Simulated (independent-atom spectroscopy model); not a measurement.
## X-ray fluorescence of Ba₃Lu₄O₉

Material: Ba₃Lu₄O₉, density 8.028 g/cm³ (from a cell in the Crystallography Open Database). Calculated with the Sherman equation for a thick sample under monochromatic light: primary fluorescence only, ideal detector. Only a fixed set of main lines is modelled (Kα, Kβ; from Sc Lℓ, Lη, Lα, Lβ1-4,6,15, Lγ1-3; from Gd Mα and Mβ, which are rough), and Siegbahn partners within 80 eV are merged at their weighted mean. Lines under 1 keV or 0.3 % are left out.

Conditions: 17.479 keV photons, incidence 30°, take-off 60° from the surface.

```
energy (keV)  assignment  relative intensity  depth (μm)
       1.582    Lu Mα1,2                 2.5        0.47
       1.633       Lu Mβ                0.54        0.34
       4.465    Ba Lα1,2                 7.1         1.9
       4.827      Ba Lβ1                 4.9         2.2
       4.897    Ba Lβ3,4                 2.9         2.2
       5.157   Ba Lβ2,15                 1.5         2.5
       5.531      Ba Lγ1                0.78         2.2
       5.804    Ba Lγ2,3                0.63         2.1
       6.753       Lu Lℓ                 3.6         2.7
       7.650    Lu Lα1,2               100.0         3.3
       7.857       Lu Lη                 1.8         3.5
       8.607      Lu Lβ4                13.6         4.1
       8.709      Lu Lβ1                77.9         4.1
       8.738      Lu Lβ6                 1.3         4.1
       8.847      Lu Lβ3                18.5         4.2
       9.048   Lu Lβ2,15                22.5         4.4
      10.144      Lu Lγ1                12.9         3.8
      10.490    Lu Lγ2,3                 6.7         3.5
```

The depth is the 1/e sampling depth of each line in this geometry.

Question: How do the shares of the listed intensity compare with the atomic fractions?

Answer: Lu: 93.7 % of the intensity, 25.0 % of the atoms; Ba: 6.3 % of the intensity, 18.8 % of the atoms. Excitation, fluorescence yield and absorption in the matrix differ from line to line. No peak is listed for O (not excited, outside the range or under the cut).
